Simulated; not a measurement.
EuPtGe₃

The computed numbers are results of PBE+U (U_eff = 6 eV on Eu 4f), scalar-relativistic (collinear spin) in a plane-wave PAW code at 420 eV, Γ-centred 8×8×8 mesh, 0.05 eV Gaussian smearing; PAW files: the program's generated set soft_2.

```xyz
5
Lattice="-2.2640 2.2640 5.0922 2.2640 -2.2640 5.0922 2.2640 2.2640 -5.0922" Properties=species:S:1:pos:R:3 pbc="T T T"
Eu    0.0000    0.0000    0.0010
Ge    0.0000    0.0000    4.1147
Ge    0.0000    2.2640    2.6189
Ge    2.2640    0.0000    2.6189
Pt    0.0000    0.0000    6.5928
```

The chain of runs began from a measured cell (COD), expanded in volume.

Magnetic state: ferromagnetic, site spin moments Eu 6.93 μB.

The run above is the reference. The same cell was run again with other input settings; several of them aren't fit for production, so the rows show the settings' effect and aren't properties of the material.

```tsv
keys changed	outcome	ΔE (meV/atom)	P (GPa)	gap on the mesh (eV)	cell moment (μB)	largest force component (eV/Å)	SCF iterations	rough core-seconds	new warnings
none (reference)	converged	0.0	0.0	metal	7.01	0.006	–	–	–
hamiltonian.dispersion: "d3bjatm"	converged	–	-2.8	metal	7.01	0.009	16	190	–
basis.ecutwfc: 420 → "500 eV"	converged	-1.9	0.0	metal	7.01	0.007	16	250	–
basis.xc_grid: 3; hamiltonian.hubbard: {"sites": [{"species": "Eu", "l": "f", "u_eff": 6.0}]} → {"sites": [{"species": "Eu", "l": "f", "u_eff": 6.0}], "double_counting": "amf"}	converged	–	-0.9	metal	4.94	0.066	31	240	–
hamiltonian.xc: "pbe" → "pbesol"	converged	–	-4.1	metal	7.01	0.102	16	190	–
scf.algorithm: "density_mixing"; scf.convergence.dr2_threshold: 1e-05	converged	0.0	0.0	metal	7.01	0.006	14	180	force scf threshold loose; stress scf threshold loose
scf.mixing.preconditioner: "resta"; scf.mixing.algorithm: "msr1"; scf.mixing.beta: 0.5	converged	0.0	0.0	metal	7.01	0.006	16	220	–
```

ΔE is the energy with the smearing extrapolated to zero. It is left out where the change alters the Hamiltonian or the spin treatment. The varied runs start from atomic densities (corrected by the program's trained start where that serves), with the default search for lower states unless a row changes it, while the reference went on from a saved state, so a magnet may end in another state whatever the setting.

**Question.** What happens with these changes: basis.ecutwfc: 420 → "36.7 Ry"; hamiltonian.xc: "pbe" → "lda"?

**Answer.** outcome converged, P (GPa) -6.6, gap on the mesh (eV) metal, cell moment (μB) 7.01, largest force component (eV/Å) 0.156, SCF iterations 16, rough core-seconds 250.

The pair part of a dispersion correction pulls inward (a three-body part mostly pushes out), and in metals and ionic crystals with large ions it often overbinds.

Around-mean-field double counting counts from each spin's mean occupation, so it hardly shifts a half-filled, fully polarised shell: those rows don't show that a U is idle.

1 further run (cut off, refused for memory, with changed atoms or starts, or in doubt) is left out.

Of the reference: No spin–orbit coupling, a notable omission for heavy elements. The run wasn't fully tested for a lower electronic state. Site moments are of spin, integrated over atomic spheres. Only parallel moments were tried, so the real magnetic order may be another. The relaxed cell is 4 % larger in volume than the cell of this structure in the Crystallography Open Database (20.05 Å³/atom, 2006).

Hardware used for the timed runs behind this: 4 threads of Arm Neoverse V2. The hosts were shared with other jobs. The program was a development build.
